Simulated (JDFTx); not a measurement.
# Cr (Im-3m) in JDFTx: reference runs

How does Cr come out in PBEsol? The cell is run as given and disturbed, then over a range of volumes.

All numbers are computed with JDFTx 1.7.0 (patched build); they aren't measurements. Logs are shortened: lines on timing, memory, paths and dates and some standing lists are left out, and cuts for length are marked. The log counts tension as positive stress, the text compression.

## 1. Starting point

The structure is cubic, space group Im-3m (No. 229). Conventional cell: a = 2.969 Å, b = 2.969 Å, c = 2.969 Å, α = 90.00°, β = 90.00°, γ = 90.00°. Around Cr (site symmetry m-3m) lie 8 Cr at 2.57 Å.

## 2. Single point, PBEsol, collinear spin, ferromagnetic start

Cr.in

```
lattice \
   -2.8052033365     2.8052033365     2.8052033365 \
    2.8052033365    -2.8052033365     2.8052033365 \
    2.8052033365     2.8052033365    -2.8052033365
coords-type Lattice
ion Cr     0.0000000000     0.0000000000     0.0000000000 1

ion-species pseudo/Cr.upf
elec-cutoff 47
elec-ex-corr gga-PBEsol
kpoint-folding 12 12 12
elec-smearing Fermi 0.0018374661
elec-n-bands 14
spintype z-spin
initial-magnetic-moments Cr 3
elec-initial-magnetization 3 no
electronic-SCF nIterations 100 energyDiffThreshold 1e-09
electronic-minimize nIterations 30 energyDiffThreshold 1e-7
converge-empty-states yes
forces-output-coords Cartesian

dump-name run.$VAR
dump End Ecomponents EigStats BandEigs Kpoints Forces Stress
```

Potentials or basis: PseudoDojo-SR-PBEsol-0.4.1-standard with smoothed tails.

Command:

```console
jdftx -c 1 -i Cr.in -o Cr.out
```

What it wrote:

```text
*************** JDFTx 1.7.0 (patched build) ***************

Input parsed successfully to the following command list (including defaults):
[... the input with its defaults ...]

---------- Setting up symmetries ----------

Found 48 point-group symmetries of the bravais lattice
Found 48 space-group symmetries with basis
Applied RMS atom displacement 0 bohrs to make symmetries exact.

---------- Initializing the Grid ----------
R =
[      -2.8052       2.8052       2.8052  ]
[       2.8052      -2.8052       2.8052  ]
[       2.8052       2.8052      -2.8052  ]
unit cell volume = 88.2984
G =
[ -9.41575e-18    1.11992    1.11992  ]
[    1.11992 -9.41575e-18    1.11992  ]
[    1.11992    1.11992 -9.41575e-18  ]
Minimum fftbox size, Smin = [  32  32  32  ]
Chosen fftbox size, S = [  32  32  32  ]

---------- Exchange Correlation functional ----------
Initalized PBEsol GGA exchange.
Initalized PBEsol GGA correlation.

---------- Setting up pseudopotentials ----------
Width of ionic core gaussian charges (only for fluid interactions / plotting) set to 0

Reading pseudopotential file 'pseudo/Cr.upf':
  'Cr' pseudopotential, 'PBESOL' functional
  Generated using ONCVPSP code by D. R. Hamann
  14 valence electrons, 4 orbitals, 6 projectors, 1001 radial grid points, with lMax = 2
    3S    l: 0   occupation:  2.0   eigenvalue: -2.711048
    3P    l: 1   occupation:  6.0   eigenvalue: -1.666113
    3D    l: 2   occupation:  5.0   eigenvalue: -0.107633
    4S    l: 0   occupation:  1.0   eigenvalue: -0.147586
  Core radius for overlap checks: 1.64 bohrs.

Initialized 1 species with 1 total atoms.

Folded 1 k-points by 12x12x12 to 1728 k-points.

---------- Setting up k-points, bands, fillings ----------
Reduced to 72 k-points under symmetry.
Computing the number of bands and number of electrons
Calculating initial fillings.
nElectrons:  14.000000   nBands: 14   nStates: 144

----- Setting up reduced wavefunction bases (one per k-point) -----
average nbasis = 1358.847 , ideal nbasis = 1358.920

---------- Setting up ewald sum ----------
Optimum gaussian width for ewald sums = 1.751508 bohr.
Real space sum over 2197 unit cells with max indices [  6  6  6  ]
Reciprocal space sum over 2197 terms with max indices [  6  6  6  ]

---------- Allocating electronic variables ----------
Initializing wave functions:  linear combination of atomic orbitals
Note: number of bands (14) exceeds available atomic orbitals (10)
Cr (M=3) pseudo-atom majority spin occupations:   s ( 1 1 )  p ( 3 )  d ( 3.5 )
Cr (M=3) pseudo-atom minority spin occupations:   s ( 1 1 )  p ( 3 )  d ( 0.5 )
	FillingsUpdate:  mu: +0.457681684  nElectrons: 14.000000  magneticMoment: [ Abs: 0.91284  Tot: +0.90041 ]
LCAOMinimize: Iter:   0  F: -86.2038502138707941  |grad|_K:  4.538e-03  alpha:  1.000e+00
	FillingsUpdate:  mu: +0.605349112  nElectrons: 14.000000  magneticMoment: [ Abs: 1.06046  Tot: +1.06045 ]
LCAOMinimize: Iter:   1  F: -86.3427228115213268  |grad|_K:  7.823e-04  alpha:  3.900e-01  linmin: -3.498e-02  cgtest:  3.896e-01
LCAOMinimize: Encountered beta<0, resetting CG.
[... 14 lines of inner loops ...]
LCAOMinimize: Iter:   7  F: -86.3561895013081511  |grad|_K:  7.014e-07  alpha:  7.928e-01  linmin:  1.651e-05  cgtest:  2.059e-03
	FillingsUpdate:  mu: +0.615719438  nElectrons: 14.000000  magneticMoment: [ Abs: 0.00661  Tot: +0.00661 ]
LCAOMinimize: Iter:   8  F: -86.3561895054631776  |grad|_K:  6.347e-08  alpha:  5.986e-01  linmin: -9.526e-05  cgtest: -8.463e-03
LCAOMinimize: Converged (|Delta F|<1.000000e-06 for 2 iters).

-------- Electronic minimization -----------
Will mix electronic density at each iteration.
	FillingsUpdate:  mu: +0.615719438  nElectrons: 14.000000  magneticMoment: [ Abs: 0.00661  Tot: +0.00661 ]
	FillingsUpdate:  mu: +0.613162025  nElectrons: 14.000000  magneticMoment: [ Abs: 0.00661  Tot: +0.00661 ]
SCF: Cycle:  0   F: -86.364904456545361   dF: -8.715e-03   |Residual|: 4.448e-02   |deigs|: 5.061e-01
	FillingsUpdate:  mu: +0.619044517  nElectrons: 14.000000  magneticMoment: [ Abs: 0.00113  Tot: +0.00113 ]
SCF: Cycle:  1   F: -86.365692458480297   dF: -7.880e-04   |Residual|: 1.516e-02   |deigs|: 1.610e-02
	FillingsUpdate:  mu: +0.617108806  nElectrons: 14.000000  magneticMoment: [ Abs: 0.00016  Tot: +0.00014 ]
SCF: Cycle:  2   F: -86.365765234706998   dF: -7.278e-05   |Residual|: 7.365e-03   |deigs|: 3.942e-03
	FillingsUpdate:  mu: +0.617217735  nElectrons: 14.000000  magneticMoment: [ Abs: 0.00022  Tot: -0.00022 ]
SCF: Cycle:  3   F: -86.365771123656970   dF: -5.889e-06   |Residual|: 7.447e-04   |deigs|: 1.393e-03
	FillingsUpdate:  mu: +0.617096219  nElectrons: 14.000000  magneticMoment: [ Abs: 0.00020  Tot: +0.00019 ]
SCF: Cycle:  4   F: -86.365771254274335   dF: -1.306e-07   |Residual|: 5.790e-04   |deigs|: 8.571e-04
	FillingsUpdate:  mu: +0.617162146  nElectrons: 14.000000  magneticMoment: [ Abs: 0.00003  Tot: +0.00002 ]
SCF: Cycle:  5   F: -86.365771468713291   dF: -2.144e-07   |Residual|: 2.571e-05   |deigs|: 4.877e-04
	FillingsUpdate:  mu: +0.617162109  nElectrons: 14.000000  magneticMoment: [ Abs: 0.00002  Tot: -0.00001 ]
SCF: Cycle:  6   F: -86.365771473154425   dF: -4.441e-09   |Residual|: 2.834e-05   |deigs|: 2.861e-04
	FillingsUpdate:  mu: +0.617160000  nElectrons: 14.000000  magneticMoment: [ Abs: 0.00001  Tot: -0.00000 ]
SCF: Cycle:  7   F: -86.365771473929939   dF: -7.755e-10   |Residual|: 5.385e-06   |deigs|: 1.680e-04
	FillingsUpdate:  mu: +0.617159644  nElectrons: 14.000000  magneticMoment: [ Abs: 0.00000  Tot: -0.00000 ]
SCF: Cycle:  8   F: -86.365771474071209   dF: -1.413e-10   |Residual|: 1.564e-06   |deigs|: 1.233e-04
SCF: Converged (|Delta E|<1.000000e-09 for 2 iters).

Setting wave functions to eigenvectors of Hamiltonian
Converging empty states (this may take a while): |deigs|: 5.390e-04

# Stress tensor in Cartesian coordinates [Eh/a0^3]:
[   0.00109864            0            0  ]
[            0   0.00109864            0  ]
[            0            0   0.00109864  ]

# Ionic positions in lattice coordinates:
ion Cr   0.000000000000000   0.000000000000000   0.000000000000000 1

# Forces in Cartesian coordinates:
force Cr  -0.000000000000000  -0.000000000000000   0.000000000000000 1

# Energy components:
   Eewald =      -63.5684539176450514
       EH =       19.0380184136306490
     Eloc =      -63.1141089095211640
      Enl =       -6.4107058096627014
      Exc =      -12.9964082819790452
 Exc_core =        2.5287910243388265
       KE =       38.1573387196099532
-------------------------------------
     Etot =      -86.3655287612285321
       TS =        0.0002427128426711
-------------------------------------
        F =      -86.3657714740712095

IonicMinimize: Iter:   0  F: -86.365771474071209  |grad|_K:  0.000e+00
IonicMinimize: Converged (|grad|_K<1.000000e-04).

#--- Lowdin population analysis ---
# oxidation-state Cr +0.101
# magnetic-moments Cr -0.000

Dumping 'run.eigStats' ...
	eMin: -2.015118 at state 0 ( [ +0.000000 +0.000000 +0.000000 ] spin 1 )
	HOMO: +0.616715 at state 11 ( [ +0.000000 +0.083333 +0.416667 ] spin 1 )
	mu  : +0.617159
	LUMO: +0.621170 at state 77 ( [ +0.000000 +0.000000 +0.416667 ] spin -1 )
	eMax: +1.866853 at state 57 ( [ +0.250000 +0.250000 +0.250000 ] spin 1 )
	HOMO-LUMO gap: +0.004455
	Optical gap  : +0.012077 at state 59 ( [ +0.250000 +0.333333 -0.333333 ] spin 1 )
Done!
[note: the HOMO, LUMO and gaps printed at the end count levels as full or empty at half filling, so they show a gap where a level is partly filled]
```

It took 45 s on 1 thread of Intel Xeon Platinum 8488C (Sapphire Rapids), shared host; peak memory 0.14 GiB.

What came out:

```yaml
Free_energy: -2350.1324 eV
Pressure: -32.3 GPa
Band_gap_on_the_k_mesh: none (metal or under the smearing width)
Net_moment: 0.00 μB per cell
Absolute_moment: 0.00 μB per cell
```

Levels at points of the mesh, in eV from the Fermi level:
Spin up:
| k point | band 3 | band 4 | band 5 | band 6 | band 7 | band 8 | band 9 | band 10 |
| --- | --- | --- | --- | --- | --- | --- | --- | --- |
| (0.00, 0.00, 0.00) | -42.69 | -42.69 | -7.45 | -0.69 | -0.69 | -0.69 | 1.03 | 1.03 |
| (0.00, 0.00, 0.50) | -42.90 | -42.70 | -3.86 | -2.02 | 0.82 | 1.02 | 1.30 | 2.52 |
| (0.50, 0.50, 0.50) | -43.13 | -43.13 | -3.62 | -3.62 | 2.18 | 2.18 | 2.18 | 9.48 |
Spin down:
| k point | band 3 | band 4 | band 5 | band 6 | band 7 | band 8 | band 9 | band 10 |
| --- | --- | --- | --- | --- | --- | --- | --- | --- |
| (0.00, 0.00, 0.00) | -42.69 | -42.69 | -7.45 | -0.69 | -0.69 | -0.69 | 1.03 | 1.03 |
| (0.00, 0.00, 0.50) | -42.90 | -42.70 | -3.86 | -2.02 | 0.82 | 1.02 | 1.30 | 2.52 |
| (0.50, 0.50, 0.50) | -43.13 | -43.13 | -3.62 | -3.62 | 2.18 | 2.18 | 2.18 | 9.48 |

Caveat: the starting moments collapsed, and a magnetic state may lie lower; the pressure on the cell as given is tens of GPa.

## 3. Single point, PBEsol, collinear spin, ferromagnetic start (cell strained at random at fixed volume)

Cr.in: that of step 2 with these lines changed.

```diff
@@ -1,7 +1,7 @@
 lattice \
-   -2.8052033365     2.8052033365     2.8052033365 \
-    2.8052033365    -2.8052033365     2.8052033365 \
-    2.8052033365     2.8052033365    -2.8052033365
+   -2.7979738535     2.9273199376     2.7720827159 \
+    2.7829354130    -2.8278258571     2.8019347195 \
+    2.6886116233     2.8628462617    -2.7335001776
 coords-type Lattice
-ion Cr     0.0000000000     0.0000000000     0.0000000000 1
+ion Cr     0.0065450000    -0.0049150000    -0.0232640000 1
```

Potentials or basis: PseudoDojo-SR-PBEsol-0.4.1-standard with smoothed tails.

Command:

```console
jdftx -c 1 -i Cr.in -o Cr.out
```

Wall time 8.9 min (1 thread of Intel Xeon Platinum 8488C (Sapphire Rapids), shared host); peak memory 1.2 GiB.

Results (log left out):

- Free energy: -2350.1235 eV
- Pressure: -32.1 GPa
- Band gap on the k mesh: none (metal or under the smearing width)
- Net moment: 0.00 μB per cell
- Absolute moment: 0.00 μB per cell

Stress tensor (GPa, compression positive):
```
-35.94   0.25  -2.61
  0.25 -30.81   0.77
 -2.61   0.77 -29.48
```

Levels at points of the mesh, in eV from the Fermi level:
Spin up:
```csv
k point,band 4,band 5,band 6,band 7,band 8,band 9,band 10
"(0.00, 0.00, 0.00)",-42.67,-7.46,-0.95,-0.78,-0.43,0.95,1.12
"(0.00, 0.00, 0.50)",-42.70,-3.87,-1.94,0.81,0.91,1.24,2.51
"(0.00, 0.50, 0.00)",-42.68,-3.90,-2.08,0.40,1.07,1.44,2.37
"(0.00, 0.50, 0.50)",-42.70,-3.88,-2.19,0.81,1.16,1.40,2.46
"(0.50, 0.00, 0.00)",-42.71,-3.87,-2.15,1.08,1.09,1.30,2.56
"(0.50, 0.00, 0.50)",-42.74,-3.86,-1.92,0.83,1.16,1.18,2.63
"(0.50, 0.50, 0.00)",-42.70,-3.87,-1.96,0.66,0.94,1.29,2.45
"(0.50, 0.50, 0.50)",-43.10,-3.67,-3.60,1.93,2.20,2.38,8.96
```
Spin down:
```csv
k point,band 3,band 4,band 5,band 6,band 7,band 8,band 9,band 10
"(0.00, 0.00, 0.00)",-42.70,-42.67,-7.46,-0.95,-0.78,-0.43,0.95,1.12
"(0.00, 0.00, 0.50)",-42.92,-42.70,-3.87,-1.94,0.81,0.91,1.24,2.51
"(0.00, 0.50, 0.00)",-42.87,-42.68,-3.90,-2.08,0.40,1.07,1.44,2.37
"(0.00, 0.50, 0.50)",-42.91,-42.70,-3.88,-2.19,0.81,1.16,1.40,2.46
"(0.50, 0.00, 0.00)",-42.94,-42.71,-3.87,-2.15,1.08,1.09,1.30,2.56
"(0.50, 0.00, 0.50)",-42.95,-42.74,-3.86,-1.92,0.83,1.16,1.18,2.63
"(0.50, 0.50, 0.00)",-42.89,-42.70,-3.87,-1.96,0.66,0.94,1.29,2.45
"(0.50, 0.50, 0.50)",-43.15,-43.10,-3.67,-3.60,1.93,2.20,2.38,8.96
```

Caveat: the cell as given lies far from equilibrium; the starting moments collapsed, and a magnetic state may lie lower.

## 4. Equation of state, PBEsol, collinear spin, ferromagnetic start, 12.30 Å³/atom (volume scaled by 0.94)

Cr.in

```
lattice \
   -2.7479382206     2.7479382206     2.7479382206 \
    2.7479382206    -2.7479382206     2.7479382206 \
    2.7479382206     2.7479382206    -2.7479382206
coords-type Lattice
ion Cr     0.0000000000     0.0000000000     0.0000000000 1

ion-species pseudo/Cr.upf
elec-cutoff 47
elec-ex-corr gga-PBEsol
kpoint-folding 12 12 12
elec-smearing Fermi 0.0018374661
elec-n-bands 14
spintype z-spin
initial-magnetic-moments Cr 3
elec-initial-magnetization 3 no
electronic-SCF nIterations 100 energyDiffThreshold 1e-09
electronic-minimize nIterations 30 energyDiffThreshold 1e-7
forces-output-coords Cartesian

dump-name run.$VAR
dump End Ecomponents EigStats BandEigs Kpoints Forces Stress ElecDensity Dtot
```

Command:

```console
jdftx -c 1 -i Cr.in -o Cr.out
```

Wall time 40 s (1 thread of Intel Xeon Platinum 8488C (Sapphire Rapids), shared host); peak memory 0.14 GiB.

It converged, with:

```
Free energy            : -2350.2685 eV
Pressure               : -22.7 GPa
Band gap on the k mesh : none (metal or under the smearing width)
Net moment             : 0.00 μB per cell
Absolute moment        : 0.00 μB per cell
```

Caveat: the starting moments collapsed, and a magnetic state may lie lower.

## 5. Equation of state, PBEsol, collinear spin, ferromagnetic start, 12.56 Å³/atom (volume scaled by 0.96)

Cr.in: that of step 4 with these lines changed.

```diff
@@ -1,5 +1,5 @@
 lattice \
-   -2.7479382206     2.7479382206     2.7479382206 \
-    2.7479382206    -2.7479382206     2.7479382206 \
-    2.7479382206     2.7479382206    -2.7479382206
+   -2.7672905358     2.7672905358     2.7672905358 \
+    2.7672905358    -2.7672905358     2.7672905358 \
+    2.7672905358     2.7672905358    -2.7672905358
 coords-type Lattice
@@ -21,2 +21,2 @@
 dump-name run.$VAR
-dump End Ecomponents EigStats BandEigs Kpoints Forces Stress ElecDensity Dtot
+dump End Ecomponents EigStats BandEigs Kpoints Forces Stress
```

Command:

```console
jdftx -c 1 -i Cr.in -o Cr.out
```

Run time: 43 s. Hardware: 1 thread of Intel Xeon Platinum 8488C (Sapphire Rapids), shared host; peak memory 0.14 GiB.

The run converged. Its results:

```
Free energy            : -2350.2284 eV
Pressure               : -26.3 GPa
Band gap on the k mesh : none (metal or under the smearing width)
Net moment             : 0.00 μB per cell
Absolute moment        : 0.00 μB per cell
```

Caveat: the starting moments collapsed, and a magnetic state may lie lower.

## 6. Equation of state, PBEsol, collinear spin, ferromagnetic start, 12.82 Å³/atom (volume scaled by 0.98)

Cr.in: that of step 5 with these lines changed.

```diff
@@ -1,5 +1,5 @@
 lattice \
-   -2.7672905358     2.7672905358     2.7672905358 \
-    2.7672905358    -2.7672905358     2.7672905358 \
-    2.7672905358     2.7672905358    -2.7672905358
+   -2.7863759012     2.7863759012     2.7863759012 \
+    2.7863759012    -2.7863759012     2.7863759012 \
+    2.7863759012     2.7863759012    -2.7863759012
 coords-type Lattice
```

Potentials or basis: PseudoDojo-SR-PBEsol-0.4.1-standard with smoothed tails.

Command:

```console
jdftx -c 1 -i Cr.in -o Cr.out
```

Wall time 40 s (1 thread of Intel Xeon Platinum 8488C (Sapphire Rapids), shared host); peak memory 0.14 GiB.

It converged, with:

```yaml
Free_energy: -2350.1829 eV
Pressure: -29.5 GPa
Band_gap_on_the_k_mesh: none (metal or under the smearing width)
Net_moment: 0.00 μB per cell
Absolute_moment: 0.00 μB per cell
```

Caveat: the starting moments collapsed, and a magnetic state may lie lower.

## 7. Equation of state, PBEsol, collinear spin, ferromagnetic start, 13.08 Å³/atom

Cr.in: that of step 6 with these lines changed.

```diff
@@ -1,5 +1,5 @@
 lattice \
-   -2.7863759012     2.7863759012     2.7863759012 \
-    2.7863759012    -2.7863759012     2.7863759012 \
-    2.7863759012     2.7863759012    -2.7863759012
+   -2.8052033365     2.8052033365     2.8052033365 \
+    2.8052033365    -2.8052033365     2.8052033365 \
+    2.8052033365     2.8052033365    -2.8052033365
 coords-type Lattice
```

Command:

```console
jdftx -c 1 -i Cr.in -o Cr.out
```

Run time: 42 s. Hardware: 1 thread of Intel Xeon Platinum 8488C (Sapphire Rapids), shared host; peak memory 0.14 GiB.

The run converged. Its results:

| Quantity | Value |
| --- | --- |
| Free energy | -2350.1324 eV |
| Pressure | -32.3 GPa |
| Band gap on the k mesh | none (metal or under the smearing width) |
| Net moment | 0.00 μB per cell |
| Absolute moment | 0.00 μB per cell |

Caveat: the cell as given lies far from equilibrium; the starting moments collapsed, and a magnetic state may lie lower.

(Part 1 of 2 ends here.)
